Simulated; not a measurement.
Theory: DFT PBE, scalar-relativistic, plane waves, PAW. All cells share a 420 eV cutoff and Γ-centred k meshes spaced at most 0.3 Å⁻¹ (0.19 for metals, 2π included).

Temperature and zero-point effects are left out. Only the structures computed here compete, so a lower one can exist. For metals, differences of a few meV/atom aren't resolved. No run is spin-polarised.

5 distinct structures were compared, and only named types are asked about.

Q: Which is lower for BaNa₂, the ThSi2 or the fluorite structure, and by how much?

A: The ThSi2 structure, by 260 meV/atom. It takes 48.8 Å³/atom against 59.8.

Q: Which is lower for BaNa₂, the fluorite or the hexagonal Laves (C14) structure, and by how much?

A: The hexagonal Laves (C14) structure, by 334 meV/atom. It takes 45.6 Å³/atom against 59.8.

Q: Which is lower for BaNa₂, the hexagonal Laves (C14) or the cubic Laves (C15) structure, and by how much?

A: The hexagonal Laves (C14) structure, by 9 meV/atom. It takes 45.6 Å³/atom against 45.6.

Cost: 7 of the runs behind this (PBE cell relaxation) took 16 s to 4.6 min of wall time each (median 53 s), on one thread of various Arm Neoverse and Intel Xeon processors (where recorded). Some hosts were shared with other jobs. The program was a development build.
